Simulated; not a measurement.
A crystal relaxed with r2SCAN in a plane-wave code has space group Fm-3m (No. 225) and a = 8.532 Å.

```tsv
atom	site	x	y	z
Ca	4b	0.5000	0.0000	0.0000
Xx	4a	0.0000	0.0000	0.0000
F	24e	0.2361	0.0000	0.0000
```

With r2SCAN the gap is 7.70 eV and direct, at Γ. A second conduction valley, at X, lies only 29 meV higher, so their order isn't settled. The HSE06 gap is direct at Γ: 9.26 eV. A second conduction valley, at X, lies only 32 meV higher, so their order isn't settled. Meshes: r2SCAN 6×6×6, HSE06 4×4×4. r2SCAN's ε∞ is 1.9 in all directions.

Q: Which element is Xx?
A. Hf
B. Ti
C. Sn
D. Zr

A: D. Xx is Zr: an 8-atom cell of CaZrF6 (Fm-3m) from a materials database. Ca has 6 F at 2.25 Å; Zr has 6 F at 2.01 Å; F has 1 Zr at 2.01 Å and 1 Ca at 2.25 Å.

No spin polarisation and no zero-point or thermal motion.

The meshes of the hybrids are coarse, so their gaps aren't converged to the digits shown.

Time and hardware: 7 timed runs behind this (inputs of 8 atoms) took 6.2 s to 2.3 min of wall time each (median 30 s), on 4 threads of Arm Neoverse N1. The hosts were shared, so the times are rough. The program was a development build.
